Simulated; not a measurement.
**CdS: all-electron results**

```
CELL_PARAMETERS angstrom
4.16884 0.00000 0.00000
-2.08442 3.61032 0.00000
0.00000 0.00000 6.77962
ATOMIC_POSITIONS crystal
Cd 0.66667 0.33333 0.50022
Cd 0.33333 0.66667 0.00022
S 0.66667 0.33333 0.87678
S 0.33333 0.66667 0.37678
```

Atom numbers follow the list: Cd1, Cd2, S3, S4.

Structure from Materials Project entry mp-672 (possibly hypothetical), not relaxed further.

Levels of theory: DFT, r2SCAN, all-electron LAPW, scalar-relativistic; DFT, r2SCAN, PAW with the program's default frozen-core files, scalar-relativistic; DFT, r2SCAN, all-electron PAW with datasets made for the crystal, scalar-relativistic.

For LAPW: a Γ-centred 8×8×5 k mesh, Fermi–Dirac smearing of 0.02 eV, basis error target 1 meV/atom, no spin polarisation. PAW takes a cutoff of 500 eV at this cell (files made with PBE, cores remade for this functional). The crystal-made all-electron datasets (AE datasets) take a cutoff of 260 eV at this cell. The runs share mesh, smearing and spin set-up. Values come from LAPW unless marked.

No spin–orbit coupling: at heavy atoms the gradients can be off by tens of per cent for that reason.

| Property | Result |
| --- | --- |
| Pressure at this cell | -0.27 GPa |
| Band gap | 1.63 eV, direct at Γ |
| Largest force | 0.006 eV/Å on Cd2 |
| Löwdin charges (with 0.35 e of the cell spilling out of the atomic basis, so their sizes and signs hang on that basis) | Cd1 1.31, S3 -1.14 e |
| Bader charges (from the PAW run) | Cd1 +0.95, S3 -0.95 e |
| Field gradients Vzz (crystal-made datasets) | Cd1 0.30 (η = 0.00), S3 0.01 (η = 0.00) in 10²¹ V/m² |
| Volume per atom | 25.51 Å³ |

Cost: 3 timed runs behind this (inputs of 4 atoms) took 71 to 97 s of wall time each, on one thread (processor not recorded). Launch command: `dft run input.yaml --threads 1 --pin off --max-ram 3072MiB --backend cpu --events-out ev --progress --plain --runs-dir out`. The program was a development build.
